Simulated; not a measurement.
MgZnO2 (P3m1) at 2 levels of theory

One geometry, relaxed with PBE; plane waves with PAW potentials, scalar-relativistic. No spin polarisation. Gaps are the least over mesh and band path; pressure is positive in compression, and isn't given for hybrids.

```yaml
crystal:
  lattice:
    - [3.29925, 0.00000, 0.00000]
    - [-1.64962, 2.85723, 0.00000]
    - [0.00000, 0.00000, 5.20128]
  atoms:
    - { symbol: Mg, position: [0.33333, 0.66667, 0.49668] }
    - { symbol: Zn, position: [0.66667, 0.33333, 0.00357] }
    - { symbol: O, position: [0.33333, 0.66667, 0.88257] }
    - { symbol: O, position: [0.66667, 0.33333, 0.38917] }
```

```csv
level,cutoff (eV),k mesh,gap (eV),pressure (GPa)
PBE,420,12×12×6,1.73,0.0
```

Problem. What comes out on the same cell with HSE06?

Solution.
```json
{"level": "HSE06", "cutoff (eV)": "420", "k mesh": "6×6×4", "gap (eV)": "3.41", "pressure (GPa)": "-"}
```

It was relaxed from a Materials Project cell.

Time and hardware: 3 of the runs behind this (inputs of 4 atoms) took 34 s to 6.7 min of wall time each, on one thread of Arm Neoverse V2. The hosts were shared, so the times are rough. The program was a development build.
